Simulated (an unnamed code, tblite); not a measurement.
CaClF: GFN2-xTB, run from Python

These are simulated results from tblite 0.8.0, not measurements. The cell began as a measured structure and was relaxed with r2SCAN in plane waves (unnamed code). All runs are without spin polarisation.

It is tetragonal, P4/nmm (No. 129); conventional cell a = 3.867 Å, c = 6.873 Å, 17.13 Å³ an atom. Around Ca lie 4 F at 2.35 Å and 5 Cl at 2.95–3.12 Å; around Cl lie 5 Ca at 2.95–3.12 Å and 4 F at 3.10 Å; around F lie 4 Ca at 2.35 Å and 4 Cl at 3.10 Å.

tblite solves periodic systems at the zone centre alone, so the script builds a cluster of 3×3×2 conventional cells (108 atoms), which folds in a coarse mesh of k points.

The script, run.py:

```python
import json
from ase import Atoms
from ase.build import make_supercell
from ase.units import Bohr, GPa, Hartree
from tblite.interface import Calculator

atoms = Atoms(['Ca', 'Ca', 'Cl', 'Cl', 'F', 'F'],
              cell=[[3.86712184, 0.0, 0.0], [0.0, 3.86712184, 0.0], [0.0, 0.0, 6.87268845]],
              scaled_positions=[[0.5, 0.0, 0.193208895], [0.0, 0.5, 0.806791105], [0.5, 0.0, 0.646563777], [0.0, 0.5, 0.353436223], [0.0, 0.0, 0.0], [0.5, 0.5, 0.0]],
              pbc=True)
cluster = make_supercell(atoms, [[3, 0, 0], [0, 3, 0], [0, 0, 2]])
calc = Calculator('GFN2-xTB', cluster.numbers, cluster.positions / Bohr, lattice=cluster.cell[:] / Bohr, periodic=cluster.pbc)
calc.set('temperature', 0.02 / Hartree)
calc.set('max-iter', 150)
res = calc.singlepoint()
levels = res.get('orbital-energies') * Hartree
nv = round(res.get('orbital-occupations').sum() / 2)
cells = len(cluster) // len(atoms)
out = {'energy_per_cell': res.get('energy') * Hartree / cells, 'homo': levels[nv - 1], 'lumo': levels[nv],
       'stress': (-res.get('virial') * Hartree / cluster.get_volume() / GPa).tolist(), 'charges': res.get('charges')[:len(atoms)].tolist(), 'electrons': 2 * nv / cells}
json.dump(out, open('results.json', 'w'))
for key, value in out.items():
    print(key, value)
```

Command: `python run.py`.

Output:

```
------------------------------------------------------------
  cycle        total energy    energy error   density error
------------------------------------------------------------
      1     -343.7500148918  -3.4387114E+02   5.1438532E-01
      2     -354.2548458327  -1.0504831E+01   2.1169527E-01
      3     -351.6145548290   2.6402910E+00   3.3127582E-01
      4     -359.1337641233  -7.5192093E+00   6.7035733E-02
      5     -359.1522973940  -1.8533271E-02   4.6826340E-02
      6     -358.9168986615   2.3539873E-01   4.6172168E-02
      7     -359.1663062568  -2.4940760E-01   1.7588394E-02
      8     -359.1650727186   1.2335382E-03   9.5140072E-03
      9     -359.1644851729   5.8754566E-04   9.6243711E-03
     10     -359.1700776958  -5.5925229E-03   5.3477629E-03
     11     -359.1699056435   1.7205225E-04   6.0444297E-03
     12     -359.1708353888  -9.2974532E-04   4.8680761E-03
     13     -359.1734601831  -2.6247943E-03   1.3884572E-03
     14     -359.1734501909   9.9921804E-06   9.0700091E-04
     15     -359.1732059767   2.4421428E-04   1.5189869E-03
     16     -359.1733277231  -1.2174644E-04   1.1067466E-03
     17     -359.1734660704  -1.3834727E-04   2.0281621E-04
     18     -359.1734659592   1.1120272E-07   9.4637582E-05
     19     -359.1734654870   4.7218839E-07   7.8934764E-05
     20     -359.1734661710  -6.8399208E-07   1.7719411E-05
------------------------------------------------------------

energy_per_cell -542.9782132049165
homo -13.80140324755927
lumo -11.074595597980819
stress [[-8.97717012242411, -1.5876027463098921e-06, -2.655053828561283e-06], [-1.5876027463079772e-06, -8.977170122424385, 2.6550531211795925e-06], [-2.65505382859609e-06, 2.6550531212389233e-06, -9.667829800907572]]
charges [0.5099417470183663, 0.509949259570827, -0.2329840298005493, -0.2329817468465165, -0.2769619374159136, -0.27695686860940305]
electrons 32.0
```

The cycle table is in hartree for the whole cluster, and the lines after it are in eV (the energy for one cell). The printed stress is in GPa and positive in compression, and the pressure is its mean diagonal.

GFN2-xTB gives a gap of 2.73 eV. On the same cell, plane-wave PBE (unnamed code, 6×6×4 k points and the special points) gives a gap of 5.67 eV and r2SCAN a gap of 6.28 eV; on shared hosts these took about 7.9 and 20 core-seconds on the 6-atom cell. Semilocal gaps usually lie below measured ones. xTB was fitted to molecules, so gaps, charges and pressures of solids can be far off, and the gap also depends on the size of the cluster.

The same script was run on cells scaled at fixed shape and fractional coordinates:

```
volume (Å³/atom)  energy (meV/atom)  pressure (GPa, positive in compression)  gap (eV)
           15.07             -106.1                                    -6.78      3.44
           16.10              -56.9                                    -8.38      3.05
           17.13                0.0                                    -9.21      2.73
           18.16               60.5                                    -9.58      2.46
           19.19              122.1                                    -9.60      2.24
```

The minimum lies beyond the smallest of these volumes.

xTB was fitted mostly to molecules, and a small cluster samples few k points, so gaps, pressures and kinks along a curve can be far from a solid's.
